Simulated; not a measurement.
The system is BP.

```
P B
1.0
     0.00000    2.26900    2.26900
     2.26900    0.00000    2.26900
     2.26900    2.26900    0.00000
P B
1 1
Direct
  0.75000 0.75000 0.75000
  0.00000 0.00000 0.00000
```

Base run:

- Program: an electronic-structure code
- Functional: r2SCAN
- Potentials or basis: all-electron LAPW, scalar-relativistic
- Cutoff: 281 eV
- Density cutoff: 1123 eV
- Basis error allowed: 0.001 eV/atom
- k mesh: 10 × 10 × 10
- Occupations: fermi-dirac, width 0.05 eV
- Spin: no spin polarisation

Its results: band gap on the k mesh 1.42 eV, indirect (least direct gap 3.60 eV); pressure -0.2 GPa.

Problem. The run is repeated on the same cell with these changes: functional from r2SCAN to revPBE. What comes out?

Solution. Band gap on the k mesh 1.26 eV, indirect (least direct gap 3.41 eV); pressure 3.2 GPa.

r2SCAN gives the wider gap, since meta-GGAs in the generalised Kohn-Sham scheme recover part of the derivative discontinuity.

Not every run made on this cell is shown here.

Wall time of the runs with 2 atoms in the input: revPBE band structure, 8.8 s on one thread of Arm Neoverse V1; r2SCAN band structure, 16 s on one thread of Arm Neoverse N1. Each time covers all that its run computed. The hosts were shared, so the times are rough. The program was a development build.
